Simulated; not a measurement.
Elastic constants of GaAs at 8 GPa (stress–strain coefficients): input and output

Computed with DFT PBE, scalar-relativistic, plane waves, PAW.

Launched with:
```bash
dft run input.yaml --threads 1 --pin off --max-ram 3072MiB --backend cpu --events-out ev --progress --plain --runs-dir out
```

Input (bare energies are in eV):
```yaml
crystal:
  lattice:
    - [3.9098505531, 0.0, 0.0]
    - [-1.9549252766, 3.386029904, 0.0]
    - [0.0, 0.0, 6.4564887242]
  atoms:
    - { symbol: Ga, position: [0.3333333333, 0.6666666667, 1.0003512499] }
    - { symbol: Ga, position: [0.6666666667, 0.3333333333, 0.5003512499] }
    - { symbol: As, position: [0.3333333333, 0.6666666667, 0.3736487501] }
    - { symbol: As, position: [0.6666666667, 0.3333333333, 0.8736487501] }
basis:
  ecutwfc: 420
kpoints:
  mp_grid: { grid: [12, 12, 6] }
hamiltonian:
  xc: pbe
scf:
  occupations: { method: fixed }
output:
  forces: true
  stress: true
  eigenvalues: true
  polarization: {}
elastic:
  mode: relaxed_ion
  stencil: two_point
```

From the output:
```
--- Elastic constants: 3 strain directions × 2 members + reference (group order 12) ---
  dense FFT box of the reference and of every strained cell: 27×27×45
  strains applied: 11, 33, 23; error gains: componentwise 1.00 (the most a stress slope's error grows in a printed constant), spectral 1.41 (1 for all six strains in a standard setting)
  reference relaxed by the batch: 2 steps; max|allowed force component| 5.29e-5 eV/Å at the deck's positions, 1.28e-5 at the last accepted step, 1.28e-5 by the solve of record
  largest displacement 1.9e-6 Å; the constants are those of the deck's cell at these positions:
  atoms:
    - { symbol: Ga, position: [0.3333333333333333, 0.6666666666666666, 1.0003515384713768] }
    - { symbol: Ga, position: [0.6666666666666666, 0.3333333333333333, 0.5003515384713767] }
    - { symbol: As, position: [0.3333333333333333, 0.6666666666666666, 0.3736484615286232] }
    - { symbol: As, position: [0.6666666666666666, 0.3333333333333333, 0.8736484615286232] }
  C = ∂σ_k/∂η_j (tension-positive GPa; Voigt order 11 22 33 23 13 12):
       159.615     71.910     52.506      0.000     -0.000     -0.000
        71.910    159.615     52.506     -0.000      0.000     -0.000
        52.521     52.521    189.175     -0.000      0.000      0.000
        -0.000      0.000      0.000     34.046      0.000     -0.000
        -0.000      0.000     -0.000     -0.000     34.046      0.000
        -0.000     -0.000     -0.000      0.000     -0.000     43.853
  reference stress σ⁰ (GPa):     -7.997     -7.997     -8.002     -0.000      0.000      0.000
  C* (energy form; C + prestress term) asymmetry max|C*_kj − C*_jk| = 1.020e-2 GPa — a small one proves nothing (zero by symmetry where the batch's group is 432, −43m or m−3m); a large one is finite-difference/SCF noise where every solve ...
  moduli (Voigt/Reuss/Hill, GPa): K = 95.81/95.75/95.78   G = 44.49/41.89/43.19   E = 112.63   ν = 0.304
  mechanically stable: yes (min eigenvalue of sym C = 34.05 GPa)
  e, the proper piezoelectric tensor (elastic.mode: relaxed_ion; C/m²; rows x y z; Voigt order 11 22 33 23 13 12):
      -0.00000    0.00000    0.00000   -0.00000   -0.01206   -0.00000
      -0.00000    0.00000    0.00000   -0.01206   -0.00000   -0.00000
      -0.01863   -0.01863   -0.10679   -0.00000    0.00000   -0.00000
  ±, each entry's uncertainty from the finite density of the strings (C/m²), an estimate: the size of the correction for it that the entry includes:
       0.00000    0.00000    0.00000    0.00000    0.00238    0.00000
       0.00000    0.00000    0.00000    0.00238    0.00000    0.00000
       0.00598    0.00598    0.00039    0.00000    0.00000    0.00000
  the group's symmetry takes up to 1.0e-8 C/m² out of the measured responses: error of the strings' finite density and of the mesh across them, as far as it breaks the symmetry (raise kpoints.mp_grid and any string_points); the largest step ...
  strain η (Voigt 11):  stress-route row diagonal C_11 = 159.62 GPa, energy-path curvature d²(F+E_count+ΔE)/dδ²/Ω₀ = 159.74 GPa
         δ    σ_11 (GPa) F (eV) n_scf n_hpsi n_pw
    -2.000e-3      -8.3178      -17279.4540776       4   67599   1703   relax 5 steps, max|allowed force component| 2.24e-5 eV/Å
     2.000e-3      -7.6793      -17279.4711428       4   66590   1703   relax 5 steps, max|allowed force component| 1.15e-5 eV/Å
  strain η (Voigt 33):  stress-route row diagonal C_33 = 189.17 GPa, energy-path curvature d²(F+E_count+ΔE)/dδ²/Ω₀ = 189.47 GPa
         δ    σ_33 (GPa) F (eV) n_scf n_hpsi n_pw
    -2.000e-3      -8.3818      -17279.4540390       4   28844   1703   relax 3 steps, max|allowed force component| 1.85e-5 eV/Å
     2.000e-3      -7.6251      -17279.4711128       4   29636   1703   relax 3 steps, max|allowed force component| 1.75e-5 eV/Å
  strain η (Voigt 23):  stress-route row diagonal C_44 = 34.05 GPa, energy-path curvature d²(F+E_count+ΔE)/dδ²/Ω₀ = 38.20 GPa
         δ    σ_23 (GPa) F (eV) n_scf n_hpsi n_pw
    -2.000e-3      -0.0681      -17279.4627387       6  110754   1703   relax 3 steps, max|allowed force component| 6.00e-6 eV/Å
     2.000e-3       0.0681      -17279.4627387       6  110742   1703   relax 3 steps, max|allowed force component| 6.00e-6 eV/Å
--- Formal polarisation (Berry phase): one branch of a lattice of values; only differences between neighbouring runs are physical ---
  axis mesh electronic ionic p = total spread (rad) least overlap resolved gap  δp at fixed H ≤   (phases in cycles; p mod 1; gap in eV; gap and δp judge the states as solved, not the mesh's step, its ...
  b1    12×12×6        -0.00000000    28.00000000    28.00000000      0.000000         0.8306        0.8693           1.2e-5
  b2    12×12×6        -0.00000000    28.00000000    28.00000000      0.000000         0.8306        0.8693           1.2e-5
  b3    12×12×6         0.53273138    38.21859385    38.75132522      0.221945         0.8284        0.8693           7.8e-6
  quantum along a1:   0.04574175 e/Å² =    73.286369 µC/cm²
  quantum along a2:   0.04574175 e/Å² =    73.286369 µC/cm²
  quantum along a3:   0.07553514 e/Å² =   121.020640 µC/cm²
  P = (  0.64038456,   1.10917859,   2.92708687) e/Å² = ( 1026.009172,  1777.100015,  4689.710196) µC/cm²  (mod the quanta)
```

Time: 8.2 min on 1 thread of AMD EPYC 9R45 96-Core Processor (Zen 5) (shared host), peak memory 1.3 GiB.

Other phases may be more stable at this pressure. The bands were filled as in an insulator; under compression the gap may have closed between mesh points.

This wurtzite form isn't the usual stable structure of the compound at low pressure.